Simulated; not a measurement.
Method: DFT PBEsol, scalar-relativistic, plane waves, PAW.

Cutoff 420 eV; k points 16×8×14 on the computed 2-atom cell (Γ-centred); Gaussian smearing, width 0.10 eV; no spin polarisation.

```xyz
2
Lattice="2.6037 0.0000 0.0000 0.0000 5.6244 0.0000 0.0000 0.0000 2.9893" Properties=species:S:1:pos:R:3 pbc="T T T"
Ga    0.0000    2.8122    2.0048
As    0.0000    0.0000   -0.0617
```

(1) Is this geometry at equilibrium? Which atom feels the largest force?

(2) Give all forces and the stress.

Results:

(1) It isn't. Atom 1 (Ga) feels (0.00, 0.00, 0.09) eV/Å, 0.092 eV/Å in size, and symmetry-related atoms feel the same size.

(2)
| atom | Fx | Fy | Fz |
| --- | --- | --- | --- |
| Ga1 | 0.000 | 0.000 | 0.092 |
| As2 | 0.000 | 0.000 | -0.092 |
Stress (GPa, compression positive):
```
 -0.08   0.00   0.00
  0.00  -8.82   0.00
  0.00   0.00 -10.13
```

This form isn't the usual stable structure of the compound.

The PBEsol single point behind this (2 atoms in its input) took 26 s of wall time on one thread (processor not recorded). The program was a development build.
